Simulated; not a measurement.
BW:

```
W B
1.0
     1.58091   -4.24112    0.00000
     1.58091    4.24112    0.00000
     0.00000    0.00000    3.09513
W B
2 2
Direct
  0.14461 0.85539 0.25000
  0.85539 0.14461 0.75000
  0.43898 0.56102 0.25000
  0.56102 0.43898 0.75000
```

The cell comes from a database or a generator and needn't be the stable form of this composition.

| Quantity | Value |
| --- | --- |
| Program | unnamed code |
| Task | relaxation of cell and atoms |
| Functional | revPBE |
| Potentials or basis | built-in PAW |
| Cutoff | 420 eV (not typed: the program's choice for these potentials) |
| k mesh | 9 × 9 × 9 |
| Occupations | fermi-dirac, width 0.05 eV |
| Spin | no spin polarisation |

At the start: volume 10.38 Å³/atom.

Problem. How do energy, volume and symmetry change on relaxing?

Solution. It ends after 7 steps and the volume is 10.59 Å³/atom (+2.0 %); space group Cmcm (No. 63, to 0.05 Å).

Step by step:
| step | energy change (eV) | largest force (eV/Å) | volume (Å³) |
| --- | --- | --- | --- |
| 1 | 0.0000 | 0.0464 | 41.50 |
| 2 | -0.0025 | 0.2453 | 43.02 |
| 3 | -0.0169 | 0.0498 | 42.36 |
| 4 | -0.0172 | 0.0212 | 42.34 |
| 5 | -0.0172 | 0.0116 | 42.34 |
| 6 | -0.0172 | 0.0014 | 42.34 |
| 7 | -0.0181 | 0.0013 | 42.34 |

Final structure:
```
W B
1.0
     1.59289   -4.26962    0.00000
     1.59289    4.26962    0.00000
     0.00000    0.00000    3.11294
W B
2 2
Direct
  0.14454 0.85546 0.25000
  0.85546 0.14454 0.75000
  0.43884 0.56116 0.25000
  0.56116 0.43884 0.75000
```

Caveat: the plane-wave basis is chosen anew once the cell has moved, so the energies of steps on either side of that aren't comparable; the PAW data sets come from PBE, with cores solved anew for the run's functional, which leaves a small shift of forces and pressure.

Timing: a run of the revPBE cell relaxation behind this (4 atoms in its input) took 32 s of wall time on one thread of Intel Xeon at 2.3 GHz, with a peak memory of 0.43 GiB. Launch command: `dft run input.yaml --threads 1 --pin off --max-ram 3584MiB --backend cpu --events-out ev --progress --plain --runs-dir out`. The host was shared, so the time is rough. The program was a development build.
